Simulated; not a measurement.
## LiH₂N: Quadrupolar parameters

The cell is a COD entry, ions relaxed with PBE at fixed cell.

```cif
data_LiH2N
_symmetry_space_group_name_H-M 'I-4'
_symmetry_Int_Tables_number 82
_cell_length_a 5.0431
_cell_length_b 5.0431
_cell_length_c 10.2262
_cell_angle_alpha 90.000
_cell_angle_beta 90.000
_cell_angle_gamma 90.000
loop_
_atom_site_label
_atom_site_type_symbol
_atom_site_symmetry_multiplicity
_atom_site_Wyckoff_symbol
_atom_site_fract_x
_atom_site_fract_y
_atom_site_fract_z
Li1 Li 4 f 0.0000 0.5000 0.9945
Li3 Li 2 a 0.0000 0.0000 0.0000
Li4 Li 2 d 0.5000 0.0000 0.2500
H5 H 8 g 0.0907 0.1605 0.3763
H9 H 8 g 0.2707 0.3797 0.3061
N N 8 g 0.2716 0.2523 0.3846
```

One atom of each set is listed; the run and its k-mesh use a cell of 16 atoms with edges of 6.23, 6.23, 6.23 Å.

The numbers come from a DFT calculation (PBE, plane waves and PAW, scalar-relativistic, 420 eV cutoff, Γ-centred 8×8×8 k-points, Fermi–Dirac smearing 0.02 eV).

Conventions: |V_zz| ≥ |V_yy| ≥ |V_xx|, η = (V_xx − V_yy)/V_zz, C_Q = eQV_zz/h.

Li-6: I = 1, Q = -0.8080 mb; ²H: I = 1, Q = 2.858 mb; ¹⁴N: I = 1, Q = 20.44 mb. Nuclear quadrupole moments: year-2017 set (Pyykkö).

| site | atoms | first shell | V_zz (10²¹ V/m²) | η | C_Q (MHz) |
| --- | --- | --- | --- | --- | --- |
| Li1 | 2 | 4 N at 2.05–2.23 Å | 0.11 | 0.88 | -0.002 |
| Li3 | 1 | 4 N at 2.07 Å | 0.16 | 0.00 | -0.003 |
| Li4 | 1 | 4 N at 2.20 Å | -0.10 | 0.00 | 0.002 |
| H5 | 4 | 1 N at 1.03 Å | 3.71 | 0.10 | 0.257 |
| H9 | 4 | 1 N at 1.03 Å | 3.65 | 0.11 | 0.252 |
| N | 4 | 2 H at 1.03 Å, 4 Li at 2.05–2.23 Å | -6.98 | 0.86 | -3.45 |

An axis of threefold or higher order runs through Li3 and Li4, so V_zz lies along it and η is zero. At H5 and H9 V_zz points along its bond to N (within 2°) in each case.

With these PAW files V_zz is typically within 2 to 3 % of all-electron values, but misses above 10 % occur on Li. The entry's hydrogen positions were far off; the other atoms hardly move on relaxation.

The relaxation (8 steps) took 4.9 min of wall time (4.9 min of CPU time) and 0.62 GiB at its peak, on 1 thread of Arm Neoverse N1 (aarch64; 8 cores open to the job, memory cap 2.5 GiB, no GPU), a shared host with a load of 0.3 a core.
